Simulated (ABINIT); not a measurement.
# CrB2 (P6/mmm) in ABINIT: further runs

Runs on CrB2. Level: LDA. Tasks: relaxation of cell and atoms, single point.

Everything below comes from runs of ABINIT 10.8.3 (patched build). Logs are shortened: lines on timing, memory, paths and dates and some standing lists are left out, and cuts for length are marked. The log counts tension as positive stress, the text compression.

## (1) The crystal as given

The structure is hexagonal, space group P6/mmm (No. 191). The conventional cell has a = 2.970 Å, b = 2.970 Å, c = 3.070 Å, α = 90.00°, β = 90.00°, γ = 120.00°. Cr (site symmetry 6/mmm) has 12 B at 2.30 Å as nearest neighbours. Around B (site symmetry -6m2) lie 3 B at 1.71 Å.

## (2) Relaxation of cell and atoms, LDA, collinear spin, ferromagnetic start

run.abi

```
# Pseudopotentials
pp_dirpath "./"
pseudos "Cr.upf, B.upf"

# Structure
acell 3*1.0 Angstrom
rprim
     2.9700000000     0.0000000000     0.0000000000
    -1.4850000000     2.5720954492     0.0000000000
     0.0000000000     0.0000000000     3.0700000000
ntypat 2
znucl 24 5
natom 3
typat 1 2 2
chkprim 0
chksymtnons 0
tolsym 1.0e-6
xred
            0.0            0.0            0.0
            2/3            1/3            1/2
            1/3            2/3            1/2

# Plane-wave basis
ecut 47.0
ecutsm 0.5

# k points
kptopt 1
ngkpt 8 8 7
nshiftk 1
shiftk 0.0 0.0 0.0

# Exchange and correlation
ixc 7

# Bands and occupations
nband 15
occopt 3
tsmear 0.05 eV

# Spin
nsppol 2
spinat
     0.0000000000     0.0000000000     3.0000000000
     0.0000000000     0.0000000000     0.0000000000
     0.0000000000     0.0000000000     0.0000000000

# SCF cycle
nstep 80
tolvrs 1.0e-12

# Output
iomode 3
prteig 0
prtebands 0
prtwf 0
prtden 0

# Relaxation
ionmov 2
optcell 2
ntime 50
tolmxf 2.0e-5
dilatmx 1.08
```

Potentials or basis: PseudoDojo NC SR LDA v0.4.1 standard.

Run with:

```sh
$ mpirun --bind-to none -np 4 abinit run.abi > log 2>&1
```

run.abo:

```text
.Version 10.8.3 of ABINIT
 Symmetries : space group P6/m m m (#191); Bravais hP (primitive hexag.)
================================================================================
 Values of the parameters that define the memory need of the present run
     intxc =       0    ionmov =       2      iscf =       7    lmnmax =       6
     lnmax =       6     mgfft =      40  mpssoang =       3    mqgrid =    3001
     natom =       3  nloc_mem =       1    nspden =       2   nspinor =       1
    nsppol =       2      nsym =      24    n1xccc =    2501    ntypat =       2
    occopt =       3   xclevel =       1
       mpw =        3100          nfft =       64000          nkpt =          40
================================================================================
================================================================================

--------------------------------------------------------------------------------
------------- Echo of variables that govern the present computation ------------
--------------------------------------------------------------------------------
 -outvars: echo values of preprocessed input variables --------
            acell      1.8897261259E+00  1.8897261259E+00  1.8897261259E+00 Bohr
              amu      5.19961000E+01  1.08110000E+01
          chkprim           0
      chksymtnons           0
          dilatmx      1.08000000E+00
             ecut      4.70000000E+01 Hartree
           ecutsm      5.00000000E-01 Hartree
           ionmov           2
              ixc           7
         kptrlatt        8    0    0      0    8    0      0    0    7
          kptrlen      4.06102144E+01
            natom           3
            nband          15
            ngfft          40      40      40
             nkpt          40
           nspden           2
           nsppol           2
            nstep          80
             nsym          24
            ntime          50
           ntypat           2
           occopt           3
          optcell           2
           prtden           0
        prtebands           0
           prteig           0
            prtwf           0
            rprim      2.9700000000E+00  0.0000000000E+00  0.0000000000E+00
                      -1.4850000000E+00  2.5720954492E+00  0.0000000000E+00
                       0.0000000000E+00  0.0000000000E+00  3.0700000000E+00
          spgroup         191
           spinat      0.0000000000E+00  0.0000000000E+00  3.0000000000E+00
                       0.0000000000E+00  0.0000000000E+00  0.0000000000E+00
                       0.0000000000E+00  0.0000000000E+00  0.0000000000E+00
           tolmxf      2.00000000E-05
           tolsym      1.00000000E-06
           tolvrs      1.00000000E-12
           tsmear      1.83746611E-03 Hartree
            typat      1  2  2
           xangst      0.0000000000E+00  0.0000000000E+00  0.0000000000E+00
                       1.4850000000E+00  8.5736514973E-01  1.5350000000E+00
                      -1.5789058169E-17  1.7147302995E+00  1.5350000000E+00
            xcart      0.0000000000E+00  0.0000000000E+00  0.0000000000E+00
                       2.8062432970E+00  1.6201853229E+00  2.9007296033E+00
                      -2.9836995725E-17  3.2403706458E+00  2.9007296033E+00
             xred      0.0000000000E+00  0.0000000000E+00  0.0000000000E+00
                       6.6666666667E-01  3.3333333333E-01  5.0000000000E-01
                       3.3333333333E-01  6.6666666667E-01  5.0000000000E-01
            znucl       24.00000    5.00000

================================================================================

 chkinp: Checking input parameters for consistency.

================================================================================
== DATASET  1 ==================================================================

--- !DatasetInfo
iteration_state: {dtset: 1, }
dimensions: {natom: 3, nkpt: 40, mband: 15, nsppol: 2, nspinor: 1, nspden: 2, mpw: 3100, }
cutoff_energies: {ecut:  47.0, pawecutdg:  -1.0, }
electrons: {nelect:   2.00000000E+01, charge:   0.00000000E+00, occopt:   3.00000000E+00, tsmear:   1.83746611E-03, }
meta: {optdriver: 0, ionmov: 2, optcell: 2, iscf: 7, paral_kgb: 0, }
...

 Exchange-correlation functional for the present dataset will be:
  LDA: Perdew-Wang 92 LSD fit to Ceperley-Alder data - ixc=7
  J.P.Perdew and Y.Wang, PRB 45, 13244 (1992)

 Real(R)+Recip(G) space primitive vectors, cartesian coordinates (Bohr,Bohr^-1):
 R(1)=  5.6124866  0.0000000  0.0000000  G(1)=  0.1781741  0.1028689  0.0000000
[... 848 lines left out ...]

---SELF-CONSISTENT-FIELD CONVERGENCE--------------------------------------------
[... 207 lines left out ...]
  5.57602373860573E+00  0.00000000000000E+00  0.00000000000000E+00
 -2.78801186930287E+00  4.82897820966295E+00  0.00000000000000E+00
  0.00000000000000E+00  0.00000000000000E+00  5.42895567028687E+00
 Unitary Cell Volume (ucvol) [Bohr^3]=  1.46182759276453E+02
 Angles (23,13,12)= [degrees]
  9.00000000000000E+01  9.00000000000000E+01  1.20000000000384E+02
 Lengths [Bohr]
  5.57602373860573E+00  5.57602373854105E+00  5.42895567028687E+00
 Stress tensor in cartesian coordinates (strten) [Ha/bohr^3]
  7.66318889457440E-05  0.00000000000000E+00  0.00000000000000E+00
  0.00000000000000E+00  7.66318896350121E-05  0.00000000000000E+00
  0.00000000000000E+00  0.00000000000000E+00  9.21380772132448E-05
 Total energy (etotal) [Ha]= -9.48964483829118E+01

 Difference of energy with previous step (new-old):
           Absolute (Ha)= 1.98346E-05
           Relative     = 2.09013E-07

--- Iteration: (10/50) Internal Cycle: (1/1)
--------------------------------------------------------------------------------

---SELF-CONSISTENT-FIELD CONVERGENCE--------------------------------------------
[... 329 lines left out ...]
 Difference of energy with previous step (new-old):
           Absolute (Ha)=-9.85876E-08
           Relative     =-1.03890E-09

 At Broyd/MD step  12, gradients are converged :
  max grad (force/stress) = 1.3975E-05 < tolmxf= 2.0000E-05 ha/bohr (free atoms)

================================================================================

 ----iterations are completed or convergence reached----

 Mean square residual over all n,k,spin=   21.170E-12; max=  12.287E-09
 reduced coordinates (array xred) for    3 atoms
      -0.000000000000     -0.000000000000      0.000000000000
       0.666666666667      0.333333333333      0.500000000000
       0.333333333333      0.666666666667      0.500000000000
 rms dE/dt=  2.9684E-29; max dE/dt=  6.7316E-29; dE/dt below (all hartree)
    1       0.000000000000      0.000000000000      0.000000000000
    2      -0.000000000000      0.000000000000      0.000000000000
    3       0.000000000000     -0.000000000000      0.000000000000

 cartesian coordinates (angstrom) at end:
    1     -0.00000000000000    -0.00000000000000     0.00000000000000
    2      1.47313655961080     0.85051578923122     1.42948812514207
    3     -0.00000000000000     1.70103157846244     1.42948812514207

 cartesian forces (hartree/bohr) at end:
    1      0.00000000000000     0.00000000000000    -0.00000000000000
    2      0.00000000000000    -0.00000000000000    -0.00000000000000
    3     -0.00000000000000     0.00000000000000    -0.00000000000000
 frms,max,avg= 4.4555478E-30 1.0075487E-29   0.000E+00  0.000E+00  0.000E+00 h/b

 cartesian forces (eV/Angstrom) at end:
    1      0.00000000000000     0.00000000000000    -0.00000000000000
    2      0.00000000000000    -0.00000000000000    -0.00000000000000
    3     -0.00000000000000     0.00000000000000    -0.00000000000000
 frms,max,avg= 2.2911348E-28 5.1810235E-28   0.000E+00  0.000E+00  0.000E+00 e/A
 length scales=  5.567649287453  5.567649287388  5.402682113512 bohr
              =  2.946273119222  2.946273119187  2.858976250284 angstroms
 Fermi (or HOMO) energy (hartree) =   0.50816   Average Vxc (hartree)=  -0.51538
 Magnetization (Bohr magneton)=  3.13673425E-08
 Total spin up =  1.00000000E+01   Total spin down =  9.99999998E+00
 Eigenvalues (hartree) for nkpt=  40  k points, SPIN UP:
 kpt#   1, nband= 15, wtk=  0.00223, kpt=  0.0000  0.0000  0.0000 (reduced coord)
  -2.12731   -1.09205   -1.08374   -1.08374   -0.05993    0.33595    0.33595    0.36696
   0.42430    0.49521    0.49521    0.60737    0.60737    0.68100    0.68100
      occupation numbers for kpt#   1
   1.00000    1.00000    1.00000    1.00000    1.00000    1.00000    1.00000    1.00000
   1.00000    0.99913    0.99913    0.00000    0.00000    0.00000    0.00000
 prteigrs : prtvol=0 or 1, do not print more k-points.

 Eigenvalues (hartree) for nkpt=  40  k points, SPIN DOWN:
 kpt#   1, nband= 15, wtk=  0.00223, kpt=  0.0000  0.0000  0.0000 (reduced coord)
  -2.12731   -1.09205   -1.08374   -1.08374   -0.05993    0.33595    0.33595    0.36696
   0.42430    0.49521    0.49521    0.60737    0.60737    0.68100    0.68100
      occupation numbers for kpt#   1
   1.00000    1.00000    1.00000    1.00000    1.00000    1.00000    1.00000    1.00000
   1.00000    0.99913    0.99913    0.00000    0.00000    0.00000    0.00000
 prteigrs : prtvol=0 or 1, do not print more k-points.

--- !EnergyTerms
iteration_state     : {dtset: 1, itime: 12, icycle: 1, }
comment             : Components of total free energy in Hartree
kinetic             :  4.30401671756926E+01
hartree             :  2.15016992919933E+01
xc                  : -1.56732517494047E+01
Ewald energy        : -7.01678561442699E+01
psp_core            :  3.27157426999583E+00
local_psp           : -7.01486691747483E+01
non_local_psp       : -6.71937689907125E+00
internal            : -9.48957132298124E+01
'-kT*entropy'       : -7.84743506876169E-04
total_energy        : -9.48964979733192E+01
total_energy_eV     : -2.58226525974294E+03
band_energy         : -7.31232403511065E+00
...

 Cartesian components of stress tensor (hartree/bohr^3)
  sigma(1 1)= -1.20192547E-07  sigma(3 2)=  0.00000000E+00
  sigma(2 2)= -1.20191849E-07  sigma(3 1)=  0.00000000E+00
  sigma(3 3)= -1.39747759E-07  sigma(2 1)=  0.00000000E+00

-Cartesian components of stress tensor (GPa)         [Pressure=  3.7280E-03 GPa]
- sigma(1 1)= -3.53618681E-03  sigma(3 2)=  0.00000000E+00
- sigma(2 2)= -3.53616628E-03  sigma(3 1)=  0.00000000E+00
- sigma(3 3)= -4.11152102E-03  sigma(2 1)=  0.00000000E+00

== END DATASET(S) ==============================================================
================================================================================

 -outvars: echo values of variables after computation  --------
            acell      5.5676492875E+00  5.5676492874E+00  5.4026821135E+00 Bohr
           etotal     -9.4896497973E+01
            fcart      2.0150973090E-30  1.1634169738E-30 -0.0000000000E+00
                       8.0603892359E-30 -2.3268339476E-30 -0.0000000000E+00
                      -1.0075486545E-29  1.1634169738E-30 -0.0000000000E+00
            rprim      1.0000000000E+00  0.0000000000E+00  0.0000000000E+00
                      -5.0000000001E-01  8.6602540378E-01  0.0000000000E+00
                       0.0000000000E+00  0.0000000000E+00  1.0000000000E+00
           strten     -1.2019254664E-07 -1.2019184888E-07 -1.3974775892E-07
                       0.0000000000E+00  0.0000000000E+00  0.0000000000E+00
           xangst     -9.7084193773E-30 -5.6051585410E-30  0.0000000000E+00
                       1.4731365596E+00  8.5051578923E-01  1.4294881251E+00
                      -2.1118493043E-16  1.7010315785E+00  1.4294881251E+00
             xred     -4.3935367313E-30 -2.1967683657E-30  0.0000000000E+00
                       6.6666666667E-01  3.3333333333E-01  5.0000000000E-01
                       3.3333333333E-01  6.6666666667E-01  5.0000000000E-01
 Calculation completed.
```

Run time: 5.8 min. Hardware: 4 MPI ranks of Arm Neoverse V2, shared host; peak memory 0.4 GiB.

What came out:

```
Free energy                            : -2582.2653 eV
Relaxed volume                         : 7.16 Å³/atom
Relaxed cell                           : a = 2.946 Å, b = 2.946 Å, c = 2.859 Å, α = 90.00°, β = 90.00°, γ = 120.00°
Space group after relaxing (to 0.05 Å) : P6/mmm (No. 191)
Energy gained by relaxing              : 42.2 meV/atom
Ionic steps                            : 12
Pressure after relaxing                : 0.0 GPa
Band gap on the k mesh                 : none (metal or under the smearing width)
Net moment                             : 0.00 μB per cell
```

Step by step:
```
step  energy change (eV)  largest force (eV/Å)  pressure (GPa)  volume (Å³)
   1              0.0000                0.0000          -18.97        23.45
   2             -0.1040                0.0000           -4.30        22.12
   3             -0.1158                0.0000            0.90        21.69
   4             -0.1212                0.0000            1.51        21.60
   5             -0.1258                0.0000            0.59        21.58
   6             -0.1273                0.0000           -0.53        21.58
   7              0.3780                0.0000          -10.35        21.91
   8             -0.1257                0.0000           -1.69        21.62
   9             -0.1252                0.0000           -2.41        21.66
  10             -0.1265                0.0000           -0.08        21.50
  11             -0.1265                0.0000            0.03        21.49
  12             -0.1265                0.0000            0.00        21.49
```

Final structure:
```xyz
3
Lattice="2.9463 0.0000 0.0000 -1.4731 2.5515 0.0000 0.0000 0.0000 2.8590" Properties=species:S:1:pos:R:3 pbc="T T T"
Cr    0.0000    0.0000    0.0000
B     1.4731    0.8505    1.4295
B     0.0000    1.7010    1.4295
```

Caveat: the starting moments collapsed, and a magnetic state may lie lower.

## (3) Single point, LDA, collinear spin, ferromagnetic start (cell relaxed)

run.abi

```
pp_dirpath "./"
pseudos "Cr.upf, B.upf"

acell 3*1.0 Angstrom
rprim
     2.9462731200     0.0000000000     0.0000000000
    -1.4731365600     2.5515473700     0.0000000000
     0.0000000000     0.0000000000     2.8589762500
ntypat 2
znucl 24 5
natom 3
typat 1 2 2
xcart
     0.0000000000     0.0000000000     0.0000000000
     1.4731365747     0.8505157815     1.4294881250
    -0.0000000147     1.7010315885     1.4294881250 Angstrom
chkprim 0
chksymtnons 0
tolsym 1.0e-6

ecut 1278.935154 eV

kptopt 1
ngkpt 8 8 7
nshiftk 1
shiftk 0.0 0.0 0.0

ixc 7

nband 15
occopt 3
tsmear 0.00183747

nsppol 2
spinat
     0.0000000000     0.0000000000     3.0000000000
     0.0000000000     0.0000000000     0.0000000000
     0.0000000000     0.0000000000     0.0000000000

nstep 100
tolvrs 1.0e-10

iomode 3
prtwf 0
prtden 0
prteig 0
prtebands 0
enunit 1
```

Potentials or basis: PseudoDojo NC SR LDA v0.4.1 standard.

Run with:

```sh
$ mpirun --bind-to none -np 4 abinit run.abi > log 2>&1
```

run.abo:

```text
.Version 10.8.3 of ABINIT
 Symmetries : space group P6/m m m (#191); Bravais hP (primitive hexag.)
================================================================================
 Values of the parameters that define the memory need of the present run
     intxc =       0    ionmov =       0      iscf =       7    lmnmax =       6
     lnmax =       6     mgfft =      36  mpssoang =       3    mqgrid =    3001
     natom =       3  nloc_mem =       1    nspden =       2   nspinor =       1
    nsppol =       2      nsym =      24    n1xccc =    2501    ntypat =       2
    occopt =       3   xclevel =       1
       mpw =        2261          nfft =       46656          nkpt =          40
================================================================================
================================================================================

--------------------------------------------------------------------------------
------------- Echo of variables that govern the present computation ------------
[... 239 lines left out ...]
================================================================================

 -outvars: echo values of variables after computation  --------
            acell      1.8897261259E+00  1.8897261259E+00  1.8897261259E+00 Bohr
           etotal     -9.4896553774E+01
            fcart     -2.5793245548E-28 -7.4458686256E-28 -0.0000000000E+00
                       5.1586491096E-28  1.0424216076E-27 -0.0000000000E+00
                      -2.5793245548E-28 -2.9783474502E-28 -0.0000000000E+00
            rprim      2.9462731200E+00  0.0000000000E+00  0.0000000000E+00
                      -1.4731365600E+00  2.5515473700E+00  0.0000000000E+00
                       0.0000000000E+00  0.0000000000E+00  2.8589762500E+00
           strten     -3.3263122300E-06 -3.3263403870E-06 -1.5206208002E-05
                       0.0000000000E+00  0.0000000000E+00  0.0000000000E+00
           xangst      0.0000000000E+00  0.0000000000E+00  0.0000000000E+00
                       1.4731365600E+00  8.5051579000E-01  1.4294881250E+00
                       5.1446999705E-16  1.7010315800E+00  1.4294881250E+00
             xred      0.0000000000E+00  0.0000000000E+00  0.0000000000E+00
                       6.6666666667E-01  3.3333333333E-01  5.0000000000E-01
                       3.3333333333E-01  6.6666666667E-01  5.0000000000E-01
 Calculation completed.
```

It took 28 s on 4 MPI ranks of Arm Neoverse V2, shared host; peak memory 0.36 GiB.

Results:

| Item | Value |
| --- | --- |
| Free energy | -2582.2668 eV |
| Pressure | 0.2 GPa |
| Band gap on the k mesh | none (metal or under the smearing width) |
| Net moment | 0.30 μB per cell |
| Site moments | Cr +0.27; B +0.01 μB |
| Valence electrons inside the program's atomic spheres | Cr 12.00; B 3.00 |
